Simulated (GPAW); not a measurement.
# KCl (Sylvite) (Fm-3m) in GPAW: settings compared

One crystal, KCl (Sylvite), is run at these levels: PBEsol, PBE, LDA; tasks: relaxation of cell and atoms, single point.

All numbers are computed with GPAW 26.7.0; they aren't measurements. Logs are shortened: lines on timing, memory, paths and dates and some standing lists are left out, and cuts for length are marked. The log counts tension as positive stress, the text compression.

**Experimental background.**

From a printed reference work, monograph, for a bulk crystal of KCl: band gap 8.68 eV.

How close the calculation comes is told below.

## Step 1: The structure

It takes space group Fm-3m (No. 225, cubic). The conventional cell has a = 6.293 Å, b = 6.293 Å, c = 6.293 Å, α = 90.00°, β = 90.00°, γ = 90.00°. K (site symmetry m-3m) is surrounded by 6 Cl at 3.15 Å. Around Cl (site symmetry m-3m) lie 6 K at 3.15 Å.

## Step 2: Relaxation of cell and atoms, PBEsol, target pressure 20 GPa, at which the enthalpy is minimised

run.py

```python
from ase import Atoms
from ase.filters import FrechetCellFilter
from ase.io import write
from ase.optimize import BFGS
from ase.units import GPa
from gpaw import GPAW, PW, setup_paths

setup_paths.insert(0, '.')

atoms = Atoms(['K', 'Cl'],
              cell=[[0.0, 3.14647, 3.14647],
                    [3.14647, 0.0, 3.14647],
                    [3.14647, 3.14647, 0.0]],
              scaled_positions=[[0.0, 0.0, 0.0],
                                [0.5, 0.5, 0.5]],
              pbc=True)

calc = GPAW(mode=PW(600),
            xc='PBEsol',
            kpts={'size': (7, 7, 7), 'gamma': True},
            occupations={'name': 'fermi-dirac', 'width': 0.05},
            nbands=16,
            convergence={'density': 1e-05, 'forces': 0.0001},
            maxiter=150,
            txt='gpaw.txt')
atoms.calc = calc
opt = BFGS(FrechetCellFilter(atoms, scalar_pressure=20 * GPa), trajectory='relax.traj', logfile='-')
done = opt.run(fmax=0.02, steps=60)
calc.write('gs.gpw')
write('result.traj', atoms)
print('Converged:', done)
print('Cell:', atoms.cell.cellpar().round(4))
print('Volume:', round(atoms.get_volume(), 4))
print(atoms.get_scaled_positions().round(5))
```

Potentials or basis: PAW data sets generated in the run's folder for this functional, pw.

Launch:

```
> gpaw-setup -f PBEsol Cl K
> OMP_NUM_THREADS=1 python run.py
```

gpaw.txt:

```text
__  _  _
 | _ |_)|_||  |
 |__||  | ||/\| - 26.7.0

Input parameters:
  mode=PW(ecut=600.0),
  convergence={'density': 1e-05, 'forces': 0.0001},
  kpts=MonkhorstPack(size=(7, 7, 7), gamma=True),
  maxiter=150,
  nbands=16,
  occupations=Occupations(name='fermi-dirac', width=0.05),
  xc=XC(name='PBEsol')

Diagonalizing LCAO Hamiltonian
Converting LCAO to pw mode

                 Cl

       K

Atoms  # Å, Bohr magnetons
|   | symbol |        x |        y |        z |    initial magnetic moments |
|---|--------|----------|----------|----------|-----------------------------|
| 0 |      K | 0.000000 | 0.000000 | 0.000000 | ( 0.0000,  0.0000,  0.0000) |
| 1 |     Cl | 3.146470 | 3.146470 | 3.146470 | ( 0.0000,  0.0000,  0.0000) |

Unit cell  # Å
| periodic |        x |        y |        z |  lengths |    angles |
|----------|----------|----------|----------|----------|-----------|
|      yes | 0.000000 | 3.146470 | 3.146470 | 4.449781 | 60.000000 |
|      yes | 3.146470 | 0.000000 | 3.146470 | 4.449781 | 60.000000 |
|      yes | 3.146470 | 3.146470 | 0.000000 | 4.449781 | 60.000000 |

Number of symmetries: 48
Symmetry operations  # r_c * U_cc + t_c -> r_c
|    | kind |            matrix            |
|----|------|------------------------------|
|  0 |  σ   |  1, 0, 0,  1, 0,-1,  1,-1, 0 |
|  1 |  C2  |  1, 0, 0,  1,-1, 0,  1, 0,-1 |
|  2 |  E   |  1, 0, 0,  0, 1, 0,  0, 0, 1 |
|  3 |  σ   |  1, 0, 0,  0, 0, 1,  0, 1, 0 |
|  4 |  C4  |  1, 0,-1,  1, 0, 0,  1,-1, 0 |
|  5 |  S6  |  1, 0,-1,  1,-1, 0,  1, 0, 0 |
|  6 |  σ   |  1, 0,-1,  0, 1,-1,  0, 0,-1 |
|  7 |  C3  |  1, 0,-1,  0, 0,-1,  0, 1,-1 |
|  8 |  S6  |  1,-1, 0,  1, 0, 0,  1, 0,-1 |
|  9 |  C4  |  1,-1, 0,  1, 0,-1,  1, 0, 0 |
| 10 |  C3  |  1,-1, 0,  0,-1, 1,  0,-1, 0 |
| 11 |  σ   |  1,-1, 0,  0,-1, 0,  0,-1, 1 |
| 12 |  σ   |  0, 1, 0,  1, 0, 0,  0, 0, 1 |
| 13 |  C4  |  0, 1, 0,  0, 1,-1, -1, 1, 0 |
| 14 |  C3  |  0, 1, 0,  0, 0, 1,  1, 0, 0 |
| 15 |  S6  |  0, 1, 0, -1, 1, 0,  0, 1,-1 |
| 16 |  C2  |  0, 1,-1,  1, 0,-1,  0, 0,-1 |
| 17 |  σ   |  0, 1,-1,  0, 1, 0, -1, 1, 0 |
| 18 |  S4  |  0, 1,-1,  0, 0,-1,  1, 0,-1 |
| 19 |  C4  |  0, 1,-1, -1, 1, 0,  0, 1, 0 |
| 20 |  C3  |  0, 0, 1,  1, 0, 0,  0, 1, 0 |
| 21 |  σ   |  0, 0, 1,  0, 1, 0,  1, 0, 0 |
| 22 |  S6  |  0, 0, 1,  0,-1, 1, -1, 0, 1 |
| 23 |  C4  |  0, 0, 1, -1, 0, 1,  0,-1, 1 |
| 24 |  S4  |  0, 0,-1,  1, 0,-1,  0, 1,-1 |
| 25 |  C3  |  0, 0,-1,  0, 1,-1,  1, 0,-1 |
| 26 |  C2  |  0, 0,-1,  0,-1, 0, -1, 0, 0 |
| 27 |  S6  |  0, 0,-1, -1, 0, 0,  0,-1, 0 |
| 28 |  S4  |  0,-1, 1,  1,-1, 0,  0,-1, 0 |
| 29 |  C4  |  0,-1, 1,  0, 0, 1, -1, 0, 1 |
| 30 |  C2  |  0,-1, 1,  0,-1, 0,  1,-1, 0 |
| 31 |  σ   |  0,-1, 1, -1, 0, 1,  0, 0, 1 |
| 32 |  C3  |  0,-1, 0,  1,-1, 0,  0,-1, 1 |
| 33 |  S6  |  0,-1, 0,  0, 0,-1, -1, 0, 0 |
| 34 |  S4  |  0,-1, 0,  0,-1, 1,  1,-1, 0 |
| 35 |  C2  |  0,-1, 0, -1, 0, 0,  0, 0,-1 |
| 36 |  C2  | -1, 1, 0,  0, 1, 0,  0, 1,-1 |
| 37 |  S6  | -1, 1, 0,  0, 1,-1,  0, 1, 0 |
| 38 |  S4  | -1, 1, 0, -1, 0, 1, -1, 0, 0 |
| 39 |  C3  | -1, 1, 0, -1, 0, 0, -1, 0, 1 |
| 40 |  S6  | -1, 0, 1,  0, 0, 1,  0,-1, 1 |
| 41 |  C2  | -1, 0, 1,  0,-1, 1,  0, 0, 1 |
| 42 |  C3  | -1, 0, 1, -1, 1, 0, -1, 0, 0 |
[... 155 lines left out ...]
Energy contributions:
  Kinetic:           2.453135
  Coulomb:          -2.050509
  Zero:             -0.657051
  External:          0.000000
  Xc:               -6.934872
  Entropy:           0.000000
  Spinorbit:         0.000000
  ----------------------------
  Free energy:      -7.189298
  Extrapolated:     -7.189298

dipole moment: (-22.931832, -22.931832, -22.931832)  # |e|*Ang

Fermi level: 1.597
Eigenvalues  # (at kpt = [0.000, 0.000, 0.000])
| band index |      eig [eV] | occ [0-2] |
|------------|---------------|-----------|
|          0 |       -27.415 |     2.000 |
|          1 |       -12.484 |     2.000 |
|          2 |       -10.976 |     2.000 |
|          3 |       -10.976 |     2.000 |
|          4 |       -10.976 |     2.000 |
|          5 |        -0.395 |     2.000 |
[... 8 lines left out ...]
[... 56 lines left out ...]
  Coulomb:          -3.605464
  Zero:             -0.665491
  External:          0.000000
  Xc:               -7.453120
  Entropy:          -0.000000
  Spinorbit:         0.000000
  ----------------------------
  Free energy:      -7.177392
  Extrapolated:     -7.177392

dipole moment: (-22.285604, -22.285604, -22.285604)  # |e|*Ang

Fermi level: 3.348
Eigenvalues  # (at kpt = [0.000, 0.000, 0.000])
| band index |      eig [eV] | occ [0-2] |
|------------|---------------|-----------|
|          0 |       -26.725 |     2.000 |
|          1 |       -12.096 |     2.000 |
|          2 |       -10.288 |     2.000 |
|          3 |       -10.288 |     2.000 |
|          4 |       -10.288 |     2.000 |
|          5 |         0.099 |     2.000 |
[... 8 lines left out ...]
|         14 |        13.114 |     0.000 |
|         15 |        16.589 |     0.000 |

Gap: 5.314 eV
Transition (v -> c):
  (s=0, k=0, n=7, [0.00, 0.00, 0.00]) -> (s=0, k=0, n=8, [0.00, 0.00, 0.00])
No difference between direct/indirect transitions

Stress tensor  # eV/Ang^3
|         x |         y |         z |
|-----------|-----------|-----------|
| -0.007795 |  0.000000 | -0.000000 |
|  0.000000 | -0.007795 | -0.000000 |
| -0.000000 | -0.000000 | -0.007795 |

Forces  # eV/Ang
|        x |       y |       z |
|----------|---------|---------|
| -0.00000 | 0.00000 | 0.00000 |  # K    0
|  0.00000 | 0.00000 | 0.00000 |  # Cl   1

Interpolating wave functions to new cell

                Cl

       K

Atoms  # Å, Bohr magnetons
|   | symbol |        x |        y |         z |    initial magnetic moments |
|---|--------|----------|----------|-----------|-----------------------------|
| 0 |      K | 0.000000 | 0.000000 | -0.000000 | ( 0.0000,  0.0000,  0.0000) |
| 1 |     Cl | 2.767199 | 2.767199 |  2.767199 | ( 0.0000,  0.0000,  0.0000) |

Unit cell  # Å
| periodic |        x |        y |        z |  lengths |    angles |
|----------|----------|----------|----------|----------|-----------|
|      yes | 0.000000 | 2.767199 | 2.767199 | 3.913411 | 60.000000 |
|      yes | 2.767199 | 0.000000 | 2.767199 | 3.913411 | 60.000000 |
|      yes | 2.767199 | 2.767199 | 0.000000 | 3.913411 | 60.000000 |

Number of symmetries: 48
Symmetry operations  # r_c * U_cc + t_c -> r_c
|    | kind |            matrix            |
|----|------|------------------------------|
|  0 |  σ   |  1, 0, 0,  1, 0,-1,  1,-1, 0 |
|  1 |  C2  |  1, 0, 0,  1,-1, 0,  1, 0,-1 |
|  2 |  E   |  1, 0, 0,  0, 1, 0,  0, 0, 1 |
|  3 |  σ   |  1, 0, 0,  0, 0, 1,  0, 1, 0 |
|  4 |  C4  |  1, 0,-1,  1, 0, 0,  1,-1, 0 |
|  5 |  S6  |  1, 0,-1,  1,-1, 0,  1, 0, 0 |
|  6 |  σ   |  1, 0,-1,  0, 1,-1,  0, 0,-1 |
|  7 |  C3  |  1, 0,-1,  0, 0,-1,  0, 1,-1 |
|  8 |  S6  |  1,-1, 0,  1, 0, 0,  1, 0,-1 |
|  9 |  C4  |  1,-1, 0,  1, 0,-1,  1, 0, 0 |
| 10 |  C3  |  1,-1, 0,  0,-1, 1,  0,-1, 0 |
| 11 |  σ   |  1,-1, 0,  0,-1, 0,  0,-1, 1 |
| 12 |  σ   |  0, 1, 0,  1, 0, 0,  0, 0, 1 |
| 13 |  C4  |  0, 1, 0,  0, 1,-1, -1, 1, 0 |
| 14 |  C3  |  0, 1, 0,  0, 0, 1,  1, 0, 0 |
| 15 |  S6  |  0, 1, 0, -1, 1, 0,  0, 1,-1 |
| 16 |  C2  |  0, 1,-1,  1, 0,-1,  0, 0,-1 |
| 17 |  σ   |  0, 1,-1,  0, 1, 0, -1, 1, 0 |
| 18 |  S4  |  0, 1,-1,  0, 0,-1,  1, 0,-1 |
| 19 |  C4  |  0, 1,-1, -1, 1, 0,  0, 1, 0 |
| 20 |  C3  |  0, 0, 1,  1, 0, 0,  0, 1, 0 |
| 21 |  σ   |  0, 0, 1,  0, 1, 0,  1, 0, 0 |
| 22 |  S6  |  0, 0, 1,  0,-1, 1, -1, 0, 1 |
| 23 |  C4  |  0, 0, 1, -1, 0, 1,  0,-1, 1 |
| 24 |  S4  |  0, 0,-1,  1, 0,-1,  0, 1,-1 |
| 25 |  C3  |  0, 0,-1,  0, 1,-1,  1, 0,-1 |
| 26 |  C2  |  0, 0,-1,  0,-1, 0, -1, 0, 0 |
| 27 |  S6  |  0, 0,-1, -1, 0, 0,  0,-1, 0 |
| 28 |  S4  |  0,-1, 1,  1,-1, 0,  0,-1, 0 |
| 29 |  C4  |  0,-1, 1,  0, 0, 1, -1, 0, 1 |
| 30 |  C2  |  0,-1, 1,  0,-1, 0,  1,-1, 0 |
[... 733 lines left out ...]
Fermi level: 5.459
Eigenvalues  # (at kpt = [0.000, 0.000, 0.000])
| band index |      eig [eV] | occ [0-2] |
|------------|---------------|-----------|
|          0 |       -23.596 |     2.000 |
|          1 |       -10.026 |     2.000 |
|          2 |        -7.123 |     2.000 |
|          3 |        -7.123 |     2.000 |
|          4 |        -7.123 |     2.000 |
|          5 |         2.762 |     2.000 |
[... 8 lines left out ...]
|         14 |        16.655 |     0.000 |
|         15 |        21.495 |     0.000 |

Gap: 5.534 eV
Transition (v -> c):
  (s=0, k=0, n=7, [0.00, 0.00, 0.00]) -> (s=0, k=16, n=8, [0.43, 0.43, 0.00])
Direct/indirect transitions are different
Direct gap: 5.775 eV
Transition at: (s=0, k=16, n=7, [0.43, 0.43, 0.00])

Stress tensor  # eV/Ang^3
|         x |         y |         z |
|-----------|-----------|-----------|
| -0.124596 |  0.000000 | -0.000000 |
|  0.000000 | -0.124596 | -0.000000 |
| -0.000000 | -0.000000 | -0.124596 |

Forces  # eV/Ang
|       x |        y |        z |
|---------|----------|----------|
| 0.00000 | -0.00000 | -0.00000 |  # K    0
| 0.00000 | -0.00000 |  0.00000 |  # Cl   1

# Writing to gs.gpw (mode='')
```

Run time: 1.7 min. Hardware: 1 thread of AMD EPYC, shared host; peak memory 0.2 GiB.

Results:

| Property | Result |
| --- | --- |
| Free energy | -6.3447 eV |
| Relaxed volume | 20.37 Å³/atom |
| Relaxed cell | a = 3.862 Å, b = 3.862 Å, c = 3.862 Å, α = 60.00°, β = 60.00°, γ = 60.00° |
| Space group after relaxing (to 0.05 Å) | Fm-3m (No. 225) |
| Energy change on relaxing (the enthalpy is what falls) | +422.3 meV/atom |
| Ionic steps | 5 |
| Pressure after relaxing | 20.0 GPa |
| Band gap on the k mesh | 5.53 eV, indirect (least direct gap 5.78 eV) |

The path:
```csv
step,energy change (eV),largest force (eV/Å),pressure (GPa),volume (Å³)
1,0.0000,0.0000,-0.48,62.30
2,0.0119,0.0000,1.25,57.21
3,0.6591,0.0000,16.32,42.38
4,0.9057,0.0000,21.15,40.27
5,0.8446,0.0000,19.96,40.75
```

Final structure:
```
CELL_PARAMETERS angstrom
0.00000 2.73117 2.73117
2.73117 0.00000 2.73117
2.73117 2.73117 0.00000
ATOMIC_POSITIONS crystal
K 0.00000 0.00000 0.00000
Cl 0.50000 0.50000 0.50000
```

Levels at points of the mesh, in eV from the valence-band top:
```csv
k point,band 4,band 5,band 6,band 7,band 8,band 9,band 10,band 11,band 12
"(0.00, 0.00, 0.00)",-9.88,-9.88,0.00,0.00,0.00,6.82,8.00,8.00,8.00
```

Caveat: the real-space grid changes only in steps as the cell moves; the volume moved by over 15 % at a fixed basis, so the end points are rough; an odd mesh through Γ misses points on the zone boundary, where band edges often lie.

## Step 3: Relaxation of cell and atoms, PBEsol, target pressure 30 GPa, at which the enthalpy is minimised

Edit run.py of step 2 so:

```diff
@@ -26,3 +26,3 @@
 atoms.calc = calc
-opt = BFGS(FrechetCellFilter(atoms, scalar_pressure=20 * GPa), trajectory='relax.traj', logfile='-')
+opt = BFGS(FrechetCellFilter(atoms, scalar_pressure=30 * GPa), trajectory='relax.traj', logfile='-')
 done = opt.run(fmax=0.02, steps=60)
```

Potentials or basis: PAW data sets generated in the run's folder for this functional, pw.

Launch:

```
> gpaw-setup -f PBEsol Cl K
> OMP_NUM_THREADS=1 python run.py
```

Run time: 2 min. Hardware: 1 thread of AMD EPYC, shared host; peak memory 0.21 GiB.

The run converged. Its results:

* Free energy: -5.8258 eV
* Relaxed volume: 18.69 Å³/atom
* Relaxed cell: a = 3.753 Å, b = 3.753 Å, c = 3.753 Å, α = 60.00°, β = 60.00°, γ = 60.00°
* Space group after relaxing (to 0.05 Å): Fm-3m (No. 225)
* Energy change on relaxing (the enthalpy is what falls): +681.8 meV/atom
* Ionic steps: 6
* Pressure after relaxing: 30.0 GPa
* Band gap on the k mesh: 5.19 eV, indirect (least direct gap 5.40 eV)

Step by step:
```tsv
step	energy change (eV)	largest force (eV/Å)	pressure (GPa)	volume (Å³)
1	0.0000	0.0000	-0.48	62.30
2	0.0392	0.0000	2.38	54.87
3	0.8566	0.0000	20.20	40.65
4	1.5346	0.0000	33.30	36.52
5	1.3533	0.0000	29.80	37.44
6	1.3635	0.0000	30.00	37.39
```

Final structure:
```yaml
crystal:
  lattice:
    - [0.00000, 2.65398, 2.65398]
    - [2.65398, 0.00000, 2.65398]
    - [2.65398, 2.65398, 0.00000]
  atoms:
    - { symbol: K, position: [0.00000, 0.00000, 0.00000] }
    - { symbol: Cl, position: [0.50000, 0.50000, 0.50000] }
```

Levels at points of the mesh, in eV from the valence-band top:
| k point | band 5 | band 6 | band 7 | band 8 | band 9 | band 10 | band 11 | band 12 |
| --- | --- | --- | --- | --- | --- | --- | --- | --- |
| (0.00, 0.00, 0.00) | -9.85 | 0.00 | 0.00 | 0.00 | 7.32 | 7.81 | 7.81 | 7.81 |

Caveat: the real-space grid changes only in steps as the cell moves; the volume moved by over 15 % at a fixed basis, so the end points are rough; an odd mesh through Γ misses points on the zone boundary, where band edges often lie.

## Step 4: Single point, PBE

run.py

```python
from ase import Atoms
from ase.dft.bandgap import bandgap
from ase.io import write
from ase.units import GPa
from gpaw import GPAW, PW

atoms = Atoms(['K', 'Cl'],
              cell=[[0.0, 3.14647, 3.14647],
                    [3.14647, 0.0, 3.14647],
                    [3.14647, 3.14647, 0.0]],
              scaled_positions=[[0.0, 0.0, 0.0],
                                [0.5, 0.5, 0.5]],
              pbc=True)

calc = GPAW(mode=PW(450),
            xc='PBE',
            kpts={'size': (6, 6, 6), 'gamma': True},
            occupations={'name': 'fermi-dirac', 'width': 0.05},
            nbands=16,
            maxiter=120,
            txt='gpaw.txt')
atoms.calc = calc
energy = atoms.get_potential_energy()
forces = atoms.get_forces()
stress = atoms.get_stress()
calc.write('gs.gpw')
write('result.traj', atoms)
print(f'Energy: {energy:.6f} eV')
print('Forces (eV/A):')
print(forces.round(4))
print('Stress (GPa):', (stress / GPa).round(3))
print('Fermi level:', round(calc.get_fermi_level(), 4), 'eV')
print(f'Gap: {bandgap(calc)[0]:.4f} eV, direct: {bandgap(calc, direct=True)[0]:.4f} eV')
```

Potentials or basis: GPAW PAW data sets (gpaw-data 1.2.1), pw.

Launch:

```
> OMP_NUM_THREADS=1 python run.py
```

It took 8.3 s on 1 thread of Arm Neoverse V1, shared host; peak memory 0.14 GiB.

Results (log left out):

```
Free energy            : -6.9355 eV
Pressure               : 0.3 GPa
Band gap on the k mesh : 5.19 eV, direct
```

Levels at points of the mesh, in eV from the valence-band top:
```tsv
k point	band 4	band 5	band 6	band 7	band 8	band 9	band 10	band 11	band 12
(0.00, 0.00, 0.00)	-10.66	-10.66	0.00	0.00	0.00	5.19	8.36	8.36	8.36
(0.50, 0.50, 0.00)	-10.72	-10.72	-0.66	-0.22	-0.22	6.53	8.34	10.06	10.16
(0.50, 0.50, 0.50)	-10.67	-10.42	-1.05	-0.32	-0.32	7.58	8.60	10.47	10.48
```

Caveat: the cutoff is short for stress and forces, so pressures can be off by a GPa or more.

## Step 5: Single point, LDA

Edit run.py of step 4 so:

```diff
@@ -15,3 +15,3 @@
 calc = GPAW(mode=PW(450),
-            xc='PBE',
+            xc='LDA',
             kpts={'size': (6, 6, 6), 'gamma': True},
```

Potentials or basis: the program's PAW data sets (release 1.2.1) made for this functional, pw.

Launch:

```
> OMP_NUM_THREADS=1 python run.py
```

It took 8.2 s on 1 thread of Arm Neoverse V1, shared host; peak memory 0.14 GiB.

Results (log left out):

| Quantity | Value |
| --- | --- |
| Free energy | -7.5415 eV |
| Pressure | -2.4 GPa |
| Band gap on the k mesh | 4.75 eV, direct |

Levels at points of the mesh, in eV from the valence-band top:
```
           k point  band 6  band 7  band 8  band 9  band 10  band 11
(0.00, 0.00, 0.00)    0.00    0.00    0.00    4.75     8.07     8.07
(0.50, 0.50, 0.00)   -0.70   -0.24   -0.24    6.17     7.96     9.64
(0.50, 0.50, 0.50)   -1.13   -0.34   -0.34    7.17     8.25    10.23
```

Caveat: the cutoff is short for stress and forces, so pressures can be off by a GPa or more.

## Step 6: Overview

| task | level | potentials or basis | cell | k mesh | cutoff (eV) | maxiter | optimizer | fmax | max steps | target pressure | gap on the mesh (eV) | pressure (GPa) |
| --- | --- | --- | --- | --- | --- | --- | --- | --- | --- | --- | --- | --- |
| relaxation of cell and atoms | PBEsol | PAW data sets generated in the run's folder for this functional, pw | relaxed to 20 GPa | 7 × 7 × 7 | 600 | 150 | BFGS | 0.02 eV/Å | 60 | 20 GPa | 5.53 | 20.0 |
| relaxation of cell and atoms | PBEsol | PAW data sets generated in the run's folder for this functional, pw | relaxed to 30 GPa | 7 × 7 × 7 | 600 | 150 | BFGS | 0.02 eV/Å | 60 | 30 GPa | 5.19 | 30.0 |
| single point | PBE | GPAW PAW data sets (gpaw-data 1.2.1), pw | as given | 6 × 6 × 6 | 450 | 120 | - | - | - | - | 5.19 | 0.3 |
| single point | LDA | the program's PAW data sets (release 1.2.1) made for this functional, pw | as given | 6 × 6 × 6 | 450 | 120 | - | - | - | - | 4.75 | -2.4 |

Alike in all rows: no spin polarisation; smearing fermi-dirac 0.05 eV.

Caveats: the real-space grid changes only in steps as the cell moves (some runs); the volume moved by over 15 % at a fixed basis, so the end points are rough (some runs); an odd mesh through Γ misses points on the zone boundary, where band edges often lie (some runs); the cutoff is short for stress and forces, so pressures can be off by a GPa or more (some runs).

Total energies depend on the potentials used, so only differences within one code and one set of settings carry meaning.

## Step 7: Comparison with measurements

Step 4. A measured gap of KCl is 8.68 eV (a printed reference work, monograph); the calculated 5.19 eV misses it by -3.49 eV. The value is that of PBE, without temperature or zero-point motion. Semilocal functionals fall short of measured gaps as a rule.

Step 5. Measured gap of KCl: 8.68 eV (a printed reference work, monograph). This calculation gives 4.75 eV (-3.93 eV). The value is that of LDA, without temperature or zero-point motion. Semilocal functionals fall short of measured gaps as a rule.
